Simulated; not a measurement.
# CdO: strain and displacement

```yaml
crystal:
  lattice:
    - [0.00000, 2.34815, 2.34815]
    - [2.34815, 0.00000, 2.34815]
    - [2.34815, 2.34815, 0.00000]
  atoms:
    - { symbol: Cd, position: [0.00000, 0.00000, 0.00000] }
    - { symbol: O, position: [0.50000, 0.50000, 0.50000] }
```

Atom numbers follow the list: Cd1, O2.

The cell is COD entry 9006671, as deposited and not checked against the literature; nothing was relaxed.

These are results of an electronic-structure code, DFT, PBEsol, all-electron LAPW, scalar-relativistic, not measurements.

Numerical set-up: a Γ-centred 11×11×11 k mesh, Fermi–Dirac smearing of 0.02 eV, basis error target 0.5 meV/atom, no spin polarisation.

The unchanged cell is at -0.54 GPa.

In a metal, stresses and small energies carry noise from the k mesh.

x, y and z are the Cartesian axes of the cell as listed; fractional coordinates follow a strain, and an engineering shear is twice the off-diagonal strain component.

With this change (equal xy, yz and zx engineering shear strains of -2 %), what becomes of the energy and stress?

Energy change +2 meV/atom; stress change (xx, yy, zz, yz, xz, xy) 0.00, 0.00, 0.00, 0.91, 0.91, 0.91 GPa, compression positive.

With this change (equal xy, yz and zx engineering shear strains of -1 %), what becomes of the energy and stress?

Energy change under 1 meV/atom; stress change (xx, yy, zz, yz, xz, xy) 0.00, 0.00, 0.00, 0.46, 0.46, 0.46 GPa, compression positive.

With equal xy, yz and zx engineering shear strains of +1 %: energy change under 1 meV/atom; stress change (xx, yy, zz, yz, xz, xy) 0.00, 0.00, 0.00, -0.48, -0.48, -0.48 GPa, compression positive.

With equal xy, yz and zx engineering shear strains of +2 %: energy change +2 meV/atom; stress change (xx, yy, zz, yz, xz, xy) 0.00, 0.00, 0.00, -0.98, -0.98, -0.98 GPa, compression positive.

Time and hardware: 5 timed runs behind this (inputs of 2 atoms) took 9.6 to 31 s of wall time each (median 29 s), on one thread of Arm Neoverse V2 or Intel Xeon 6975P-C (Granite Rapids). Launch command: `dft run input.yaml --threads 1 --pin off --max-ram 3072MiB --backend cpu --events-out ev --progress --plain --runs-dir out`. The hosts were shared with other jobs. The program was a development build.
